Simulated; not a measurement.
# CuCl: from pressures at one cell to lattice constants

Space group R3m:H (No. 160). a = 3.811 Å, b = 3.811 Å, c = 9.163 Å, α = 90.00°, β = 90.00°, γ = 120.00°
| atom | site | symmetry | x | y | z |
| --- | --- | --- | --- | --- | --- |
| Cu | 3a | 3m | 0.3333 | 0.6667 | 0.6780 |
| Cl | 3a | 3m | 0.3333 | 0.6667 | 0.4224 |

The runs use the primitive cell with vectors (1.905, 1.100, 3.054), (-1.905, 1.100, 3.054), (0.000, -2.200, 3.054) Å, to which the k mesh refers.

It takes space group R3m (No. 160, trigonal). Conventional cell: a = 3.811 Å, b = 3.811 Å, c = 9.163 Å, α = 90.00°, β = 90.00°, γ = 120.00°. Around Cu (site symmetry 3m) lie 4 Cl at 2.31 to 2.34 Å. Cl (site symmetry 3m) has 4 Cu at 2.31 to 2.34 Å as nearest neighbours.

The cell is the one relaxed in the Materials Project (mp-22914), not relaxed further here; entries there can be hypothetical.

All-electron LAPW, scalar-relativistic.

Sampling and basis: a Γ-centred 10×10×10 k mesh, Fermi–Dirac smearing of 0.03 eV, basis error target 1 meV/atom, no spin polarisation.

With r²SCAN, a Birch–Murnaghan fit over five volumes gives V0 = 19.18 Å³/atom, B0 = 57.0 GPa and B0′ = 5.07. At the listed cell (19.20 Å³/atom) the functionals give these pressures:

| functional | P (GPa) |
| --- | --- |
| r²SCAN | -0.06 |
| LDA | -5.05 |
| PBEsol | -2.11 |
| PBE | 2.06 |

(1) Taking the stiffness at this cell, B = B0 + B0′P = 56.7 GPa, to hold for all functionals, estimate each one's zero-pressure volume for this shape.

(2) A second LDA run at V/V(cell) = 1.04 gives -6.71 GPa. Use both LDA points to improve its estimate.

(3) A second PBEsol run at V/V(cell) = 0.96 gives 0.24 GPa. Use both PBEsol points to improve its estimate.

Results:

(1) Murnaghan's form from the cell, V0 = V (1 − B0′P/B)^(−1/B0′), gives LDA 17.84, PBEsol 18.56, PBE 19.99 Å³/atom, against 19.18 for r²SCAN; in length, LDA -2.4 %, PBEsol -1.1 %, PBE +1.4 % from r²SCAN. Each functional's own stiffness differs, by 20 to 30 % at times, and the shifts of volume are uncertain by as much.

(2) The mean modulus over that step is −ΔP/Δln V = 42 GPa. A Murnaghan curve with the same B0′ through both points has B0 = 72 GPa and V0 = 17.62 Å³/atom, which replaces the first estimate of 17.84.

(3) The mean modulus over that step is −ΔP/Δln V = 58 GPa. A Murnaghan curve with the same B0′ through both points has B0 = 62 GPa and V0 = 18.51 Å³/atom, which replaces the first estimate of 18.56.

Run times: 10 timed runs behind this (inputs of 2 atoms) needed 25 to 60 s of wall time each (median 41 s), on one thread (processor not recorded). Launch command of the longest: `dft run input.yaml --threads 1 --pin off --max-ram 2048MiB --backend cpu --events-out ev --progress --plain --runs-dir out`. The program was a development build.
